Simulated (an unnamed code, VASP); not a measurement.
## GeSe2: VASP beside the unnamed code

```
Ge Se
1.0
    -3.02121    3.02121    4.85142
     3.02121   -3.02121    4.85142
     3.02121    3.02121   -4.85142
Ge Se
2 4
Cartesian
  0.0000 3.0212 2.4257
  0.0000 0.0000 0.0000
  1.5106 1.6014 3.6386
  1.6014 -1.5106 6.0643
  1.4198 4.5318 1.2129
  1.5106 1.4198 -1.2129
```

The cell comes from a database or a generator and needn't be the stable form of this composition.

Alike in both runs: functional PBE; k mesh 6 × 6 × 6; occupations gaussian, width 0.02 eV; no spin polarisation.

The unnamed code relaxed the structure, and its values are those at the end. VASP's run is a single point on that final structure, the one shown.

```csv
,VASP,unnamed code
version,VASP 6.6.1,unnamed code
potentials or method,"VASP PAW PBE potentials, release 64 (Ge_d, Se)","scalar-relativistic, plane waves, PAW"
plane-wave cutoff (eV),520,420
valence electrons in the cell,52,92
```

```tsv
	VASP	unnamed code	unnamed code less VASP
gap on the k mesh at the Fermi level (eV)	1.63	1.63	-0.004
least direct gap on the mesh (eV)	1.67	1.67	+0.003
pressure (GPa)	0.1	0.0	-0.07
rms of the force components (eV/Å)	0.005	0.002	-0.0030
```

The two sets of potentials don't hold the same shells in valence.

A k mesh can miss the band edges.
